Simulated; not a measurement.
Relaxation of NbRu

The calculation used DFT PBE, scalar-relativistic, plane waves, PAW. (420 eV cutoff, 14×14×14 k-mesh, Gaussian smearing of 0.10 eV, no spin polarisation)

What was changed: biaxial strain in the a-b plane, c and atoms relaxed: -2.0 %.

Input:

```yaml
crystal:
  lattice:
    - [3.1098504746, 0.0, 0.0]
    - [0.0, 3.1098504746, 0.0]
    - [0.0, 0.0, 3.2113966125]
  atoms:
    - { symbol: Nb, position: [0.0, 0.0, 0.0] }
    - { symbol: Ru, position: [0.5, 0.5, 0.5] }
basis:
  ecutwfc: 420
kpoints:
  mp_grid: { grid: [14, 14, 14] }
hamiltonian:
  xc: pbe
scf:
  occupations: { method: gaussian, width: 0.1 }
output:
  forces: true
  stress: true
  eigenvalues: true
relax:
  adjacent_minimum: "off"
  f_tol: 0.008
  max_steps: 40
  cell: { stress_tol: 0.05, fix: [a, b, gamma] }
```

F is the free energy. Steps run on the plane waves of an earlier cell, but the last one, and at times one on the way, on a freshly chosen basis, so a repeated geometry can differ a little in energy. The held parts of the cell keep their stress, so P needn't end at zero.

Steps:

```csv
step,F − F(1) (eV),largest force component (eV/Å),V (Å³/atom),P (GPa)
1,0.0000,0.000,15.529,7.08
2,-0.0428,0.000,16.286,-4.24
3,-0.0437,0.000,16.187,-2.92
4,-0.0437,0.000,16.198,-3.06
5,-0.0441,0.000,16.198,-3.06
```

Relaxed structure:

```
CELL_PARAMETERS angstrom
3.10985 0.00000 0.00000
0.00000 3.10985 0.00000
0.00000 0.00000 3.34968
ATOMIC_POSITIONS crystal
Nb 0.00000 0.00000 0.00000
Ru 0.50000 0.50000 0.50000
```

Symmetry: P4/mmm, No. 123, tetragonal system. Conventional cell: a = 3.110 Å, b = 3.110 Å, c = 3.350 Å, α = 90.00°, β = 90.00°, γ = 90.00°. Around Nb (site symmetry 4/mmm) lie 8 Ru at 2.76 Å and 4 Nb at 3.11 Å. Ru (site symmetry 4/mmm) is surrounded by 8 Nb at 2.76 Å and 4 Ru at 3.11 Å.

The run converged. The run took roughly 50 core-seconds.